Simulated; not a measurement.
# ZrO2 under uniaxial strain: field gradients at the nuclei

Cell: a COD entry, whose atoms a relaxation with PBE at fixed cell left in place.

```
Zr O
1.0
     0.00000    2.54500    2.54500
     2.54500    0.00000    2.54500
     2.54500    2.54500    0.00000
Zr O
1 2
Direct
  0.00000 0.00000 0.00000
  0.25000 0.25000 0.25000
  0.75000 0.75000 0.75000
```

Atoms are numbered from 1 in the order listed; like atoms form one site, named after its first atom.

Level of theory: DFT, PBE, plane waves and PAW, scalar-relativistic, 420 eV cutoff, Γ-centred 10×10×10 k-points, Fermi–Dirac smearing 0.02 eV.

The cell is stretched along z (the third Cartesian axis of the run's cell), x and y held, and the ions relax again each time.

| strain along z (%) | Zr: V along z (10²¹ V/m²) | O: V along z (10²¹ V/m²) |
| --- | --- | --- |
| -3 | 1.58 | -0.96 |
| -2 | 1.04 | -0.64 |
| -1 | ? | ? |
| 0 | 0.00 | 0.00 |
| +1 | -0.50 | 0.31 |
| +2 | -1.00 | 0.61 |
| +3 | -1.49 | 0.91 |

(1) Estimate the row at -1 % from the others.

Answers

(1) Zr: 0.52; O: -0.31. Worked for Zr: a straight line through the other 6 rows has a slope of -0.511 × 10²¹ V/m² per per cent of strain and gives 0.53 at -1 %, against 0.52 from the run, so the response is nearly linear here. For 91Zr that is 2.2 MHz of C_Q per per cent. Worked for O: a straight line through the other 6 rows has a slope of 0.313 × 10²¹ V/m² per per cent of strain and gives -0.33 at -1 %, against -0.31 from the run, so the response is nearly linear here. For ¹⁷O that is −0.19 MHz of C_Q per per cent. Without strain Zr and O sit on a cubic site without a gradient, so the whole gradient comes from the strain.

This high-symmetry form of ZrO2 is unstable when cold, to shifts of the oxygen columns, towards the tetragonal form. The symmetry of the cell holds that distortion back, wholly or in part, and it would change the field gradients, the more the larger the distortion.

Timing: 7 timed runs behind this (inputs of 3 atoms) needed 2.8 to 4.1 s of wall time each (median 3.9 s), on one thread of Intel Xeon Platinum 8488C (Sapphire Rapids). Launch command: `dft run input.yaml --threads 1 --pin off --max-ram 3072MiB --backend cpu --events-out ev --progress --plain --runs-dir out`. The hosts were shared, and the program was a development build.
